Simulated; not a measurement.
The calculation used DFT PBE, scalar-relativistic, plane waves, PAW. All cells share a 420 eV cutoff and Γ-centred k meshes spaced at most about 0.3 Å⁻¹ (about 0.25 or finer for metals, 2π included). Spin is collinear in cells that carry moments; the others ran without spin or lost their moments.

All energies are static (0 K, no zero-point motion).

Problem. Order these relaxed structures of Cr2B3 by energy, lowest first, with the energy over the lowest of them.
1.
(parallel moments up to 0.6 μB, with smaller opposite ones on Cr)
```cif
data_structure
_symmetry_space_group_name_H-M 'P4mm'
_symmetry_Int_Tables_number 99
_cell_length_a 2.8083
_cell_length_b 2.8083
_cell_length_c 5.6644
_cell_angle_alpha 90.000
_cell_angle_beta 90.000
_cell_angle_gamma 90.000
_cell_volume 44.67
loop_
_atom_site_label
_atom_site_type_symbol
_atom_site_symmetry_multiplicity
_atom_site_Wyckoff_symbol
_atom_site_fract_x
_atom_site_fract_y
_atom_site_fract_z
_atom_site_occupancy
Cr1 Cr 1 a 0.00000 0.00000 0.63620 1
B1 B 1 b 0.50000 0.50000 0.12862 1
B2 B 2 c 0.50000 0.00000 0.93005 1
Cr2 Cr 1 a 0.00000 0.00000 0.26942 1
```

2.
(no moments)
```cif
data_structure
_symmetry_space_group_name_H-M 'P-3m1'
_symmetry_Int_Tables_number 164
_cell_length_a 3.5277
_cell_length_b 3.5277
_cell_length_c 4.1022
_cell_angle_alpha 90.000
_cell_angle_beta 90.000
_cell_angle_gamma 120.000
_cell_volume 44.21
loop_
_atom_site_label
_atom_site_type_symbol
_atom_site_symmetry_multiplicity
_atom_site_Wyckoff_symbol
_atom_site_fract_x
_atom_site_fract_y
_atom_site_fract_z
_atom_site_occupancy
Cr1 Cr 2 d 0.33333 0.66667 0.23491 1
B1 B 1 a 0.00000 0.00000 0.00000 1
B2 B 2 d 0.33333 0.66667 0.73662 1
```

Solution. 2 (0 meV/atom), 1 (73 meV/atom). Forms: cell 2 P-3m1; cell 1 P4mm. Counting B atoms around Cr (those within 1.25 times the shortest such distance or 1.15 times the sum of covalent radii, 1.27 where that leaves under three; a plus sign parts nearer from farther groups; a slash parts the counts of unlike sites): cell 2 has Cr 5+3; cell 1 has Cr 4/4+4. Cell 1 holds B–B nets (shortest 1.80 Å); in cell 2 the shortest B–B distance is 2.31 Å. Both come from invented guesses. The lowest form computed isn't among them: it has space group Cmcm (No. 63), 7.8 Å³/atom, is reached from a cell as deposited in COD and lies 0.71 eV/atom below the best shown. Even the lowest of the cells shown lies +0.28 eV/atom against the elements.

A magnetic state wasn't ruled out in cells without spin, among them P-3m1. Another magnetic order may lie lower. Cells relaxed within their symmetry can be saddle points. Some structure types and database cells were kept out of the candidates from the start, so a known form may be missing.
